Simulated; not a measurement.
## AlGaN₂: zone-centre modes

These are results of an electronic-structure code, DFT r2SCAN, scalar-relativistic, plane waves, PAW, not measurements. Settings: plane waves to 500 eV, k-mesh 8×8×4 (Γ-centred), Gaussian smearing 0.05 eV. No spin polarisation.

Reference structure (relaxed at this level; it needn't be the usual structure):

```xyz
8
Lattice="3.1385 0.0000 0.0000 0.0000 3.1385 0.0000 0.0000 0.0000 8.8447" Properties=species:S:1:pos:R:3 pbc="T T T"
Al    1.5693    1.5693    2.2112
Al    1.5693    1.5693    6.6335
Ga    0.0000    0.0000    0.0000
Ga    0.0000    0.0000    4.4224
N     1.5693    0.0000    3.2685
N     1.5693    0.0000    7.6908
N     0.0000    1.5693    1.1539
N     0.0000    1.5693    5.5762
```

Harmonic modes by finite displacements of 0.02 Å, without the LO–TO term. The cell doubles the primitive one, so its zone centre also holds the primitive cell's point q = (0, 0, 1/2).

Task: At this geometry, is the structure stable against these modes?

Result: Yes: no mode is imaginary beyond 10 cm⁻¹, and only the three translations lie near zero.

Task: List the wavenumbers in cm⁻¹.

Result: 0, 0, 0, 159, 159, 233, 239, 239, 264, 264, 358, 446, 583, 583, 585, 585, 628, 675, 675, 676, 676, 709, 742, 823.

Cost: 1 run of about 2.6 core-minutes, on Intel Xeon 6975P-C (Granite Rapids) (shared hosts).